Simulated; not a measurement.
Two states of KCrO2

```xyz
8
Lattice="1.5347 -0.8861 12.0270 -1.5347 0.8861 6.0135 1.5347 2.6582 0.0000" Properties=species:S:1:pos:R:3 pbc="T T T"
K     0.0000    0.0000    0.0000
K     1.5347    0.8861    6.0135
O     0.0000    0.0000    4.0429
O     1.5347    0.8861   10.0563
O     0.0000    1.7722    7.9841
O     0.0000    0.0000   13.9976
Cr    0.0000    1.7722    3.0067
Cr    0.0000    0.0000    9.0202
```

The numbers come from plane-wave PAW DFT: r2SCAN, 500 eV, 4×7×6 Γ-centred k points, fermi-dirac occupations (width 0.1 eV). Nothing was relaxed.

State A: Cr7 up, Cr8 up (collinear spin). State B: Cr7 down, Cr8 up (collinear spin).

Question: Compare the two self-consistent states.

Answer: State B is lower by 2.0 meV an atom at zero smearing.

```tsv
state	free energy (meV/atom)	largest moment in a small sphere (μB)	net moment (μB/cell)	gap on mesh (eV)	pressure (GPa)	largest force (eV/Å)
A	2.0	2.51	6.00	2.36	-3.5	0.38
B	0.0	2.47	0.00	2.75	-3.9	0.29
```

Origin: a database entry at a rescaled volume. Caveats: an odd or shifted mesh can miss the band edges, so this level's true gap may be smaller.

Run times: of two timed runs behind this (inputs of 8 atoms), the shorter needed 94 s of wall time and the longer 3.5 min, on one thread (processor not recorded). Launch command: `dft run input.yaml --threads 1 --pin off --max-ram 2560MiB --backend cpu --events-out ev --progress --plain --runs-dir out`. The program was a development build.
